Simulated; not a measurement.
Input and command of a calculation (plane waves; scalar-relativistic PAW potentials unless the input names others):

```yaml
crystal:
  lattice:
    - [3.8738933876, 0.0, 0.0]
    - [0.0, 3.8738933876, 0.0]
    - [0.0, 0.0, 3.8738933876]
  atoms:
    - { symbol: Na, position: [0.0, 0.0, 0.0] }
    - { symbol: Mg, position: [0.5, 0.5, 0.5] }
    - { symbol: F, position: [0.5, 0.5, 0.0] }
    - { symbol: F, position: [0.0, 0.5, 0.5] }
    - { symbol: F, position: [0.5, 0.0, 0.5] }
basis:
  ecutwfc: 420
kpoints:
  mp_grid: { grid: [6, 6, 6] }
hamiltonian:
  xc: pbe
scf:
  max_iter: 80
output:
  forces: true
  eigenvalues: true
  stress: true
```

```bash
dft run input.yaml --threads 1 --pin off --max-ram 2560MiB --backend cpu --events-out ev --progress --plain --runs-dir out
```

Question: What will the program do with this input?

Answer: The program refuses it, because of no occupation method (scf.occupations: {"method": "gaussian", "width": 0.02} → not typed). With the sound run's settings it is accepted.

Abridged log:
```
Error: YAML parse error: `scf.occupations.method` is required: fixed only where the cell keeps a band gap throughout the run, explicit beside scf.occupations.values (under evaluate: without them), else a smearing such as fermi_dirac (scf.occupations.width is optional; its entry in the input reference gives the default)
```